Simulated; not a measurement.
Input and command of a calculation (plane waves; scalar-relativistic PAW potentials unless the input names others):

```yaml
crystal:
  lattice:
    - [5.4369182199, 0.0, 0.0]
    - [0.0, 3.51169177, 0.0]
    - [0.0, 0.0, 5.92443405]
  atoms:
    - { symbol: Ni, position: [0.9958216377, 0.75, 0.192200754] }
    - { symbol: Ni, position: [0.0041783623, 0.25, 0.807799246] }
    - { symbol: Ni, position: [0.5041783623, 0.25, 0.692200754] }
    - { symbol: Ni, position: [0.4958216377, 0.75, 0.307799246] }
    - { symbol: Ge, position: [0.8082753721, 0.75, 0.586812622] }
    - { symbol: Ge, position: [0.1917246279, 0.25, 0.413187378] }
    - { symbol: Ge, position: [0.6917246279, 0.25, 0.086812622] }
    - { symbol: Ge, position: [0.3082753721, 0.75, 0.913187378] }
basis:
  ecutwfc: 420
kpoints:
  mp_grid: { grid: [8, 10, 6] }
hamiltonian:
  xc: pbe
scf:
  occupations: { method: gaussian, width: 0.1 }
  max_iter: 3
output:
  forces: true
  eigenvalues: true
  stress: true
```

```bash
dft run input.yaml --threads 2 --pin off --max-ram 5120MiB --backend cpu --events-out ev --progress --plain --runs-dir out
```

Abridged log:
```
Basis set: ecut = 420 eV, 2215 PW (Γ), exchange–correlation on 80×48×80 points (8 copies of the dense FFT grid, shifted against one another)
Bands: 77, of which v1, the nominal top of the filled ones, is band 64 counted from 1 (63 counted from 0)
Symmetry: 8 space group operations
k-points: 120 of 480
SCF iter   1: F=—  HF=-40541.219207 eV  |F-HF|=—  |Δ(HF+E_count)|=         —  Δρ=3.40e-3  dr2=3.20e-3  ethr=1.77e-3  ⟨swp⟩=6.7  Hψ=80554  notcnv=0
SCF iter   2: F=—  HF=-40541.219077 eV  |F-HF|=—  |Δ(HF+E_count)|=   1.29e-4  Δρ=1.59e-3  dr2=9.08e-4  ethr=2.50e-6  ⟨swp⟩=4.7  Hψ=47749  notcnv=0
SCF iter   3: F=—  HF=-40541.219203 eV  |F-HF|=—  |Δ(HF+E_count)|=   1.25e-4  Δρ=2.83e-4  dr2=7.27e-5  ethr=7.09e-7  ⟨swp⟩=4.2  Hψ=46322  notcnv=0
```

Task: Find the fault.

Result: The fault is too few SCF iterations (scf.max_iter: not typed → 3, the first being the value of the sound run). Setting it back cures it. The log, from which this was withheld above, says: «Error: did not converge after 3 iterations: dr2 = 7.27e-5 (threshold 1.00e-7), under the density mixer `msr1`, which `scf.mixing.algorithm: auto` chose by the deck's other keys (type `scf.mixing.algorithm: msr1` to keep it); raise `scf.max_iter`, which need not help a stalled SCF, or adjust the mixing (`scf.mixing`) or, under a smearing, its width (`scf.occupations.width` …» The run stopped without converging. A reference run on usual settings, whose relaxation ended at this geometry, converged, and the end of its own relaxation has pressure -3.67 GPa, largest force 0.004 eV/Å, no gap on the mesh (its cell was held, or driven to that pressure on purpose).

It took 33 s on 2 threads of Intel(R) Xeon(R) Processor @ 2.70GHz (shared host), peak memory 0.93 GiB.